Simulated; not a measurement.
Relativity along a family in space group Pm-3m

All-electron LAPW with PBE. Each compound is solved scalar-relativistically and non-relativistic at one fixed cell (conventional cell and sites; prototypes and MP cells are computed structures that needn't be known phases). Gaps are the smallest over the k mesh and a high-symmetry path, and those under 0.4 eV may close elsewhere:

YRh: a = 3.41 Å, b = 3.41 Å, c = 3.41 Å; Y 1b (0.500 0.500 0.500), Rh 1a (0.000 0.000 0.000); 11×11×11 mesh, smearing 0.08 eV, COD 2310893, reported
CuPd: a = 2.99 Å, b = 2.99 Å, c = 2.99 Å; Cu 1a (0.000 0.000 0.000), Pd 1b (0.500 0.500 0.500); 14×14×14 mesh, smearing 0.03 eV, COD 9008813, reported
LaAg: a = 3.76 Å, b = 3.76 Å, c = 3.76 Å; La 1b (0.500 0.500 0.500), Ag 1a (0.000 0.000 0.000); 9×9×9 mesh, smearing 0.08 eV, COD 9008798, reported
ZrOs: a = 3.26 Å, b = 3.26 Å, c = 3.26 Å; Zr 1b (0.500 0.500 0.500), Os 1a (0.000 0.000 0.000); 13×13×13 mesh, smearing 0.05 eV, COD 1523503, reported
MgAu: a = 3.26 Å, b = 3.26 Å, c = 3.26 Å; Mg 1b (0.500 0.500 0.500), Au 1a (0.000 0.000 0.000); 11×11×11 mesh, smearing 0.05 eV, COD 9008804, reported
SrHg: a = 3.95 Å, b = 3.95 Å, c = 3.95 Å; Sr 1b (0.500 0.500 0.500), Hg 1a (0.000 0.000 0.000); 8×8×8 mesh, smearing 0.08 eV, COD 1523313, reported

| compound | largest Z | P scalar (GPa) | P non-relativistic less P scalar (GPa) | gap scalar (eV) | gap non-relativistic (eV) |
| --- | --- | --- | --- | --- | --- |
| YRh | 45 | 2.7 | +2.53 | none | none |
| CuPd | 46 | 4.3 | ? | none | none |
| LaAg | 57 | 3.3 | +2.52 | none | none |
| ZrOs | 76 | 3.8 | +9.41 | none | none |
| MgAu | 79 | 3.9 | ? | none | none |
| SrHg | 80 | 1.3 | ? | none | none |

(1) Give the missing entry: row "MgAu", column "P non-relativistic less P scalar (GPa)".

(2) Give the missing entry: row "CuPd", column "P non-relativistic less P scalar (GPa)".

(3) What belongs in the row "SrHg", column "P non-relativistic less P scalar (GPa)"?

## Answers

(1) +11.85.

(2) +6.79.

(3) +4.16.

Run times: 12 timed runs behind this (inputs of 2 atoms) took 9.8 to 59 s of wall time each (median 24 s), on one thread (processor not recorded). The program was a development build.
